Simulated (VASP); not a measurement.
Runs of VASP 6.6.1 on Si. It takes space group Fd-3m (No. 227, cubic). The conventional cell has a = 5.436 Å, b = 5.436 Å, c = 5.436 Å, α = 90.00°, β = 90.00°, γ = 90.00°. Around Si (site symmetry -43m) lie 4 Si at 2.35 Å. 

```csv
task,level,cell,k mesh,cutoff (eV),grid for exact exchange (PRECFOCK),exchange at q = 0,screening parameter,share of exact exchange,gap on the mesh (eV),pressure (GPa)
band structure,PBE0,"Fd-3m, 20.08 Å³/atom",6 × 6 × 6,520,Fast,truncated,-,-,1.96,-0.3
band structure,HSE06,"Fd-3m, 20.08 Å³/atom",6 × 6 × 6,520,Fast,-,0.2 1/A,-,(a),-0.1
band structure,PBE-EpsX,"Fd-3m, 20.08 Å³/atom",6 × 6 × 6,520,Fast,truncated,-,0.0752,(b),1.1
relaxation of cell and atoms,PBEsol,relaxed,10 × 10 × 10,600,-,-,-,-,0.47,0.0
```

Alike in all rows: potentials or basis VASP PAW PBE potentials, release 64 (Si); no spin polarisation; smearing gaussian 0.03 eV.

Q: Estimate the missing entries.

A: (a) 1.31; (b) 1.08.

Caveats: the PAW data sets were made with another functional, which shifts forces and pressure a little.

A k mesh can miss the band edges.

Runs at the PBE level aren't shown here.

Wall-clock times with 2 atoms in the input: PBEsol cell relaxation, 12 s; PBE0 band structure, 59 s; HSE06 band structure, 88 s; PBE-EpsX band structure, 2.3 min. They ran on 4 MPI ranks of Intel Xeon Platinum 8175M (Skylake/Cascade Lake). The times give a sense of scale, and aren't a controlled comparison. The hosts were shared with other jobs, which can slow a run.
